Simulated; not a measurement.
## Zn$_{2}$SeS: a faulty run and its cure

Intended: Zn$_{2}$SeS, PBE, plane waves and PAW. The input:

```yaml
crystal:
  lattice:
    - [1.9537496344, 1.1279978773, 6.383653157]
    - [-1.9537496344, 1.1279978773, 6.383653157]
    - [0.0, -2.2559957547, 6.383653157]
  atoms:
    - { symbol: Zn, position: [0.00374386, 0.00374386, 0.00374386] }
    - { symbol: Zn, position: [0.49637739, 0.49637739, 0.49637739] }
    - { symbol: Se, position: [0.62452694, 0.62452694, 0.62452694] }
    - { symbol: S, position: [0.12535081, 0.12535081, 0.12535081] }
basis:
  ecutwfc: 420
kpoints:
  mp_grid: { grid: [9, 9, 9] }
hamiltonian:
  xc: pbe
scf:
  occupations: { method: gaussian, width: 0.02 }
  max_iter: 12
  convergence: { dr2_threshold: "1e-19 eV" }
output:
  forces: true
  stress: true
  eigenvalues: true
```

The program printed (HF is the Harris–Foulkes energy, dr2 the density residual in eV):

```text
basis.fft_grid_basis auto: the FFT boxes are laid along the combinations [[1, 0, -1], [0, 1, -1], [0, 0, 1]] of the cell's own vectors, 3.907, 3.907 and 6.771 Å long. The dense box has 27×27×48 points. Along the cell's own vectors, as sized, it would have 48×48×48, 3.16 times as many. Of the 6 symmetry operations that the crystal satisfies within crystal.symmetry.tolerance (time reversal apart …
Pseudopotential: Zn, paw, valence charge 12, recommended cutoff 420 eV (normal)
Pseudopotential: Se, paw, valence charge 16, recommended cutoff 420 eV (normal)
Pseudopotential: S, paw, valence charge 6, recommended cutoff 420 eV (normal)
Crystal: 4 atoms, lattice volume = 84.411 Å³
Basis set: ecut = 420 eV, 1701 PW (Γ), FFT grids on a1−a3, a2−a3, a3, exchange–correlation on 54×54×96 points (8 copies of the dense FFT grid, shifted against one another)
Bands: 28, of which v1, the nominal top of the filled ones, is band 23 counted from 1 (22 counted from 0)
Symmetry: 6 space group operations
Space group: R3m (ITA 160), of the structure as read, at distance tolerance 4.4e-5 Å
k-points: 85 of 729 (time reversal used)
Initial density: superposition of atomic densities, corrected by the library's trained network
SCF iter   1: HF=-13012.201018 eV  Δρ=7.32e-4  dr2=6.99e-4
SCF iter   2: HF=-13012.200845 eV  Δρ=4.94e-4  dr2=2.89e-4
SCF iter   3: HF=-13012.200902 eV  Δρ=3.57e-4  dr2=5.66e-5
automatic band count: iteration 3 solves 27 bands in place of 28: the levels show a gap, and the empty bands left out lie too high to hold charge; the band table lists the bands solved (type scf.n_extra_bands for more)
SCF iter   4: HF=-13012.200846 eV  Δρ=1.03e-4  dr2=9.58e-6
   ...
SCF iter  10: HF=-13012.200873 eV  Δρ=2.53e-7  dr2=6.05e-11
SCF iter  11: HF=-13012.200873 eV  Δρ=6.13e-8  dr2=5.30e-12
SCF iter  12: HF=-13012.200873 eV  Δρ=2.21e-8  dr2=4.12e-13
automatic band count: iteration 12 solves 28 bands in place of 27: the SCF can't look for a level among the bands left out, or has no iteration left to take one in, so it keeps every band
Error: did not converge after 12 iterations: dr2 = 4.12e-13 (threshold 1.00e-19), under the density mixer `msr1`, which `scf.mixing.algorithm: auto` chose by the deck's other keys (type `scf.mixing.algorithm: msr1` to keep it); raise `scf.max_iter`, which need not help a stalled SCF …
```

Task: Why did this happen?

Result: The fault is an SCF threshold too tight for the iterations allowed. The residual can't fall so far within the iterations allowed. The cure is the default threshold.

The change to the input:

```diff
 scf:
-  max_iter: 12
-  convergence: { dr2_threshold: "1e-19 eV" }
```

The mended run converges, with a gap on the mesh of 1.49 eV, a largest force of 0.040 eV/Å.

Run times: of two timed runs behind this (inputs of 4 atoms; 1 unconverged or failed), the shorter lasted 13 s of wall time and the longer 15 s, on 2 threads (processor not recorded). The program was a development build.
